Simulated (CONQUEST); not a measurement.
The system is SnSe2.

```xyz
6
Lattice="3.8110 0.0000 0.0000 0.0000 6.1360 0.0000 0.0000 0.0000 6.6008" Properties=species:S:1:pos:R:3 pbc="T T T"
Sn    0.0000    0.0000    0.0000
Sn    1.9055    0.0000    3.3004
Se    0.0000    4.6081    2.2003
Se    1.9055    4.6081    5.5007
Se    0.0000    1.5279    4.4006
Se    1.9055    1.5279    1.1001
```

| Quantity | Value |
| --- | --- |
| Program | CONQUEST 1.3 |
| Task | single point |
| Functional | PBE |
| Potentials or basis | PseudoDojo NC PBE, DZP, grid cutoff 120 Ha |
| k mesh | 7 × 5 × 4 |
| Occupations | fermi-dirac, width 0.05 eV |
| Spin | no spin polarisation |

On this cell: pressure 6.6 GPa; largest force 1.006 eV/Å; band gap on the k mesh 0.69 eV.

The same run follows on a disturbed copy (atoms moved at random, drawn with an rms of 0.05 Å):

```xyz
6
Lattice="3.8110 0.0000 0.0000 0.0000 6.1360 0.0000 0.0000 0.0000 6.6008" Properties=species:S:1:pos:R:3 pbc="T T T"
Sn    1.8960    6.1245    3.2903
Sn    3.8015    6.1245    6.5907
Se    0.0300    4.5987    2.2079
Se    1.9355    4.5987    5.5084
Se    0.0071    1.5534    4.4001
Se    1.9126    1.5534    1.0996
```

What changes?

The energy moves by -7.8 meV/atom; pressure 6.0 GPa; largest force 0.993 eV/Å; band gap on the k mesh 0.64 eV.

Forces in eV/Å, atoms in the order of the input:
```
Sn   0.208  0.341  0.104
Sn   0.208  0.341  0.104
Se  -0.168 -0.973 -0.105
Se  -0.168 -0.973 -0.105
Se  -0.030  0.612  0.009
Se  -0.030  0.612  0.009
```

Stress tensor (GPa, compression positive):
```
5.90 0.36 0.15
0.36 6.32 0.19
0.15 0.19 5.87
```

Caveats: spin-orbit coupling is left out, which moves the levels of the heavy elements; an odd mesh through Γ misses points on the zone boundary, where band edges often lie; the basis of atomic orbitals isn't converged, which shifts pressures, moduli and gaps; the box holds several primitive cells, so bands are folded and the points are those of the box's own zone (some runs); this functional lacks dispersion, which binds the layers, so the pressure and a relaxed spacing across them are unreliable (some runs); forces of over 1 eV/Å show positions far from the minimum, so gaps and moduli don't describe the material at rest (some runs).

Cost: of two timed runs behind this (PBE single point), the shorter needed 2.1 min of wall time and the longer 2.2 min, on one thread of Intel Xeon Platinum 8175M (Skylake/Cascade Lake). Launch command: `Conquest`. The hosts were shared with other jobs, which can slow a run.
